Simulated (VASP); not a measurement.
Wanted: the native input for a VASP 6.6.1 run.

```
Task                   : relaxation of cell and atoms
Functional             : r2SCAN
Dispersion             : rVV10
Potentials or basis    : VASP PAW PBE potentials, release 64 (S, W_sv)
Cutoff                 : 600 eV
k mesh                 : 12 × 12 × 1
Occupations            : gaussian, width 0.03 eV
Spin                   : no spin polarisation
Further INCAR settings : ALGO = Normal; EDIFF = 1e-06; IBRION = 2; EDIFFG = -0.01; NSW = 90; ISIF = 3
```

The structure of WS2 lies in POSCAR:

```
WS2
1.0
    3.1800000000      0.0000000000      0.0000000000
   -1.5900000000      2.7539607800      0.0000000000
    0.0000000000      0.0000000000     21.1250000000
S W
2 1
Direct
    0.3333333300      0.6666666700      0.4260355000
    0.3333333300      0.6666666700      0.5739645000
    0.6666666700      0.3333333300      0.5000000000
```

The input as run:

INCAR

```
PREC = Accurate
ENCUT = 600
EDIFF = 1E-6
ISMEAR = 0
SIGMA = 0.03
LREAL = F
LASPH = T
NELM = 120
ALGO = Normal
ISIF = 3
LWAVE = F
LCHARG = F
METAGGA = R2SCAN
LMIXTAU = T
LUSE_VDW = T
IVDW_NL = 2
BPARAM = 11.95
CPARAM = 0.0093
IBRION = 2
NSW = 90
EDIFFG = -0.01
LATTICE_CONSTRAINTS = .TRUE. .TRUE. .FALSE.
```

KPOINTS

```
regular mesh
0
Gamma
  12 12 1
```

Potentials or basis: VASP PAW PBE potentials, release 64 (S, W_sv).

Command:

```sh
$ cat potpaw_PBE.64/S/POTCAR potpaw_PBE.64/W_sv/POTCAR > POTCAR
$ mpirun -np 1 vasp_std > vasp.out
```

Results of the run:

- Relaxed volume: 61.43 Å³/atom
- Relaxed cell: a = 3.174 Å, b = 3.174 Å, c = 21.125 Å, α = 90.00°, β = 90.00°, γ = 120.00°
- Space group after relaxing (to 0.05 Å): P-6m2 (No. 187)
- Energy gained by relaxing: 0.2 meV/atom
- Ionic steps: 5
- Largest force after relaxing: 0.007 eV/Å
- Band gap on the k mesh: 1.96 eV, direct

Caveat: the PAW data sets were made with another functional, which shifts forces and pressure a little; spin-orbit coupling is left out, which moves the levels of the heavy elements.

It took 2.2 h on 1 thread of Intel(R) Xeon(R) Platinum 8375C CPU @ 2.90GHz (Ice Lake) (shared host), peak memory 0.96 GiB.
